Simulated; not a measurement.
NbAs: the effect of functional

NbAs:

```
Nb As
1.0
    -1.73728    1.73728    5.87868
     1.73728   -1.73728    5.87868
     1.73728    1.73728   -5.87868
Nb As
2 2
Cartesian
  0.0000 1.7373 0.0000
  0.0000 0.0000 8.8180
  0.0000 1.7373 4.8911
  0.0000 0.0000 1.9517
```

The cell isn't the ideal one: volume scaled by 1.02.

Alike in all runs:

```yaml
Program: an electronic-structure code
Task: single point
Potentials_or_basis: all-electron LAPW, scalar-relativistic
Basis_error_allowed: 0.002 eV/atom
k_mesh: 11 × 11 × 11
Occupations: fermi-dirac, width 0.05 eV
Spin: no spin polarisation
```

```csv
functional,cutoff,pressure (GPa),largest force (eV/Å)
LDA,242 eV (chosen from the basis error),-8.6,0.25
PBEsol,243 eV (chosen from the basis error),?,?
r2SCAN,243 eV (chosen from the basis error),-1.5,0.26
```

Q: What does the run with functional PBEsol give?

A: Pressure -5.5 GPa; largest force 0.26 eV/Å.

Runs at the PBE level aren't shown here.

Time and hardware: 3 timed runs behind this (inputs of 4 atoms) needed 2.6 to 3 min of wall time each, on 2 threads of Arm Neoverse V1. The hosts were shared, and the program was a development build.
